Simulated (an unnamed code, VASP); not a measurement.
RbH in VASP and in the unnamed code

```
Rb H
1.0
     0.00000    3.02219    3.02219
     3.02219    0.00000    3.02219
     3.02219    3.02219    0.00000
Rb H
1 1
Direct
  0.00000 0.00000 0.00000
  0.50000 0.50000 0.50000
```

Alike in both runs: task relaxation of cell and atoms; functional PBE; dispersion D3(BJ); k mesh 8 × 8 × 8; occupations gaussian, width 0.02 eV; no spin polarisation.

```csv
,VASP,unnamed code
version,VASP 6.6.1,unnamed code
potentials or method,"VASP PAW PBE potentials, release 64 (Rb_sv, H)","scalar-relativistic, plane waves, PAW"
plane-wave cutoff (eV),600,420
valence electrons in the cell,10,10
```

The unnamed code gave:

- gap on the k mesh at the Fermi level, each at its own relaxed structure (eV): 2.89
- relaxed volume (Å³/atom): 26.15
- relaxed cell length with the largest relative difference (Å): 4.198
- energy change over the relaxation (meV/atom): -3

Which values does VASP return?

gap on the k mesh at the Fermi level, each at its own relaxed structure (eV): 2.89; relaxed volume (Å³/atom): 26.21; relaxed cell length with the largest relative difference (Å): 4.201; energy change over the relaxation (meV/atom): -3.

A k mesh can miss the band edges.

How long it took:

|  | VASP | unnamed code |
| --- | --- | --- |
| wall time | not given | 3.8 s |
| run on | 1 core | 1 thread |
| processor | AMD EPYC 7R43 (Zen 3) | not recorded |
| launch command | `mpirun -np 1 vasp_std > vasp.out` | `dft run input.yaml --threads 1 --pin off --max-ram 2560MiB --backend cpu --events-out ev --progress --plain --runs-dir out` |

Each time is that of a single run on a host shared with other jobs, which can slow it. The unnamed code's time covers its whole relaxation, of 4 steps. The unnamed code was a development build. These times show the scale of the cost.
